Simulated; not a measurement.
Crystal: BaO.

```
CELL_PARAMETERS angstrom
0.00000 2.75000 2.75000
2.75000 0.00000 2.75000
2.75000 2.75000 0.00000
ATOMIC_POSITIONS crystal
Ba 0.00000 0.00000 0.00000
O 0.50000 0.50000 0.50000
```

```yaml
Program: an electronic-structure code
Task: relaxation of cell and atoms
Functional: PBE
Potentials_or_basis: all-electron LAPW, scalar-relativistic
Basis_error_allowed: 0.001 eV/atom
k_mesh: 8 × 8 × 8
Occupations: fermi-dirac, width 0.05 eV
Spin: no spin polarisation
```

At the start: volume 20.80 Å³/atom.

Q: Where does the relaxation end?

A: Over 4 steps the energy falls by 7.7 meV/atom and the volume is 21.65 Å³/atom (+4.1 %); space group Fm-3m (No. 225, to 0.05 Å).

The path:
| step | energy change (eV) | largest force (eV/Å) | volume (Å³) |
| --- | --- | --- | --- |
| 1 | 0.0000 | 0.0000 | 41.59 |
| 2 | -0.0152 | 0.0000 | 43.52 |
| 3 | -0.0155 | 0.0000 | 43.31 |
| 4 | -0.0155 | 0.0000 | 43.31 |

Final structure:
```yaml
crystal:
  lattice:
    - [0.00000, 2.78729, 2.78729]
    - [2.78729, 0.00000, 2.78729]
    - [2.78729, 2.78729, 0.00000]
  atoms:
    - { symbol: Ba, position: [0.00000, 0.00000, 0.00000] }
    - { symbol: O, position: [0.50000, 0.50000, 0.50000] }
```

The PBE cell relaxation behind this (2 atoms in its input) took 17 s of wall time on one thread of Arm Neoverse V2, with a peak memory of 0.26 GiB. Command: `dft run input.yaml --threads 1 --pin off --max-ram 3072MiB --backend cpu --events-out ev --progress --plain --runs-dir out`. The host was shared with other jobs. The program was a development build.
